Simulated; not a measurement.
Geometry optimisation: input, command and trajectory.

```yaml
crystal:
  lattice:
    - [3.71, 0.0, 0.0]
    - [0.0, 3.71, 0.0]
    - [0.0, 0.0, 3.71]
  atoms:
    - { symbol: Cu, position: [0.0, 0.5, 0.5] }
    - { symbol: Cu, position: [0.5, 0.0, 0.5] }
    - { symbol: Cu, position: [0.5, 0.5, 0.0] }
    - { symbol: Pt, position: [0.0, 0.0, 0.0] }
basis:
  ecutwfc: 420
kpoints:
  mp_grid: { grid: [12, 12, 12] }
hamiltonian:
  xc: pbe
scf:
  occupations: { method: gaussian, width: 0.1 }
output:
  forces: true
  stress: true
  eigenvalues: true
  write_density: true
  write_potential: true
  elf: true
  volumetric_format: npy
relax:
  adjacent_minimum: "off"
  f_tol: 0.005
  max_steps: 80
  cell: { stress_tol: 0.05 }
```

```bash
dft run input.yaml --threads 1 --pin off --max-ram 2560MiB --backend cpu --events-out ev --progress --plain --runs-dir out
```

Level of theory: DFT PBE, scalar-relativistic, plane waves, PAW.

Of 4 frames 4 are shown, positions in Å and forces in eV/Å; the SCF threshold varies from step to step. Steps run on the plane waves of an earlier cell, with a Pulay correction in the pressure. The basis is chosen afresh for the last frame, the zero of the energies, and at times for earlier ones too; energy and pressure step there, also at an unchanged geometry.

```xyz
4
Lattice="3.7100 0.0000 0.0000 0.0000 3.7100 0.0000 0.0000 0.0000 3.7100" Properties=species:S:1:pos:R:3:forces:R:3 pbc="T T T" step=1 free_energy_over_end_meV_per_atom=1.31 pressure_GPa=2.41
Cu    0.0000    1.8550    1.8550    0.0000    0.0000    0.0000
Cu    1.8550    0.0000    1.8550    0.0000    0.0000    0.0000
Cu    1.8550    1.8550    0.0000    0.0000    0.0000    0.0000
Pt    0.0000    0.0000    0.0000    0.0000    0.0000    0.0000
4
Lattice="3.7248 0.0000 0.0000 0.0000 3.7248 0.0000 0.0000 0.0000 3.7248" Properties=species:S:1:pos:R:3:forces:R:3 pbc="T T T" step=2 free_energy_over_end_meV_per_atom=0.12 pressure_GPa=0.32
Cu    0.0000    1.8624    1.8624    0.0000    0.0000    0.0000
Cu    1.8624    0.0000    1.8624    0.0000    0.0000    0.0000
Cu    1.8624    1.8624    0.0000    0.0000    0.0000    0.0000
Pt    0.0000    0.0000    0.0000    0.0000    0.0000    0.0000
4
Lattice="3.7271 0.0000 0.0000 0.0000 3.7271 0.0000 0.0000 0.0000 3.7271" Properties=species:S:1:pos:R:3:forces:R:3 pbc="T T T" step=3 free_energy_over_end_meV_per_atom=0.11 pressure_GPa=0.01
Cu    0.0000    1.8635    1.8635    0.0000    0.0000    0.0000
Cu    1.8635    0.0000    1.8635    0.0000    0.0000    0.0000
Cu    1.8635    1.8635    0.0000    0.0000    0.0000    0.0000
Pt    0.0000    0.0000    0.0000    0.0000    0.0000    0.0000
4
Lattice="3.7271 0.0000 0.0000 0.0000 3.7271 0.0000 0.0000 0.0000 3.7271" Properties=species:S:1:pos:R:3:forces:R:3 pbc="T T T" step=4 free_energy_over_end_meV_per_atom=0.00 pressure_GPa=0.00
Cu    0.0000    1.8635    1.8635    0.0000    0.0000    0.0000
Cu    1.8635    0.0000    1.8635    0.0000    0.0000    0.0000
Cu    1.8635    1.8635    0.0000    0.0000    0.0000    0.0000
Pt    0.0000    0.0000    0.0000    0.0000    0.0000    0.0000
```

Spin–orbit coupling is left out, which can shift energies with elements as heavy as these.